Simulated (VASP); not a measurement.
Write the native input for VASP 6.6.1 that does the following.

```yaml
Task: single point
Functional: PBE
Potentials_or_basis: VASP PAW PBE potentials, release 64 (Hf_sv_GW, H_GW)
Cutoff: 450 eV
k_mesh: 6 × 6 × 6
Occupations: gaussian, width 0.02 eV
Spin: no spin polarisation
Further_INCAR_settings: ALGO = Normal; EDIFF = 1e-07; NBANDS = 14
```

The structure of HfH2 lies in POSCAR:

```
HfH2
1.0
   -1.7390000000      1.7390000000      2.1805000000
    1.7390000000     -1.7390000000      2.1805000000
    1.7390000000      1.7390000000     -2.1805000000
Hf H
1 2
Direct
    0.0000000000      0.0000000000      0.0000000000
    0.2500000000      0.7500000000      0.5000000000
    0.7500000000      0.2500000000      0.5000000000
```

These files were run (other wordings do the same):

INCAR

```
ALGO = Normal
EDIFF = 1E-7
ENCUT = 450
GGA = PE
ISIF = 2
ISMEAR = 0
LASPH = True
LCHARG = False
LREAL = False
LWAVE = False
NBANDS = 14
NELM = 60
PREC = Accurate
SIGMA = 0.02
```

KPOINTS

```
k-points
0
Gamma
  6 6 6
```

Potentials or basis: VASP PAW PBE potentials, release 64 (Hf_sv_GW, H_GW).

The run is started by

```bash
$ cat potpaw_PBE.64/Hf_sv_GW/POTCAR potpaw_PBE.64/H_GW/POTCAR > POTCAR
$ mpirun -np 1 vasp_std > vasp.out
```

It gave:

The pressure is -2.0 GPa. The band gap on the k mesh is none (metal or under the smearing width).

Caveat: the k mesh is coarse (spacing up to 0.43 Å⁻¹), so the values aren't converged.

Run time: 11 s on 1 thread of Intel(R) Xeon(R) Platinum 8259CL CPU @ 2.50GHz (Skylake/Cascade Lake), with other jobs on the host, peak memory 0.15 GiB.
